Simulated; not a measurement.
The system is RbAu.

```
Au Rb
1.0
     4.09800    0.00000    0.00000
     0.00000    4.09800    0.00000
     0.00000    0.00000    4.09800
Au Rb
1 1
Direct
  0.00000 0.00000 0.00000
  0.50000 0.50000 0.50000
```

Base run:

- Program: an electronic-structure code
- Functional: HSE06
- Potentials or basis: built-in PAW
- Cutoff: 420 eV (not typed: the program's choice for these potentials)
- k mesh: 4 × 4 × 4
- Occupations: fermi-dirac, width 0.05 eV
- Spin: no spin polarisation

Its results: band gap on the k mesh 0.33 eV, indirect (least direct gap 1.82 eV); pressure 1.2 GPa.

Question: The run is repeated on the same cell with these changes: functional from HSE06 to PBE0. What comes out?

Answer: Band gap on the k mesh 0.92 eV, indirect (least direct gap 2.43 eV); pressure 1.2 GPa.

Caveats: spin-orbit coupling is left out, which moves the levels of the heavy elements; the PAW data sets come from PBE, with cores solved anew for the run's functional, which leaves a small shift of forces and pressure; the thresholds are loose for stress.

Wall-clock times with 2 atoms in the input: PBE0 band structure, 17 s; HSE06 band structure, 38 s. They ran on one NVIDIA H100 GPU, with 2 threads of AMD EPYC 7R13 (Zen 3). This isn't a like-for-like benchmark. The hosts were shared with other jobs. The program was a development build.
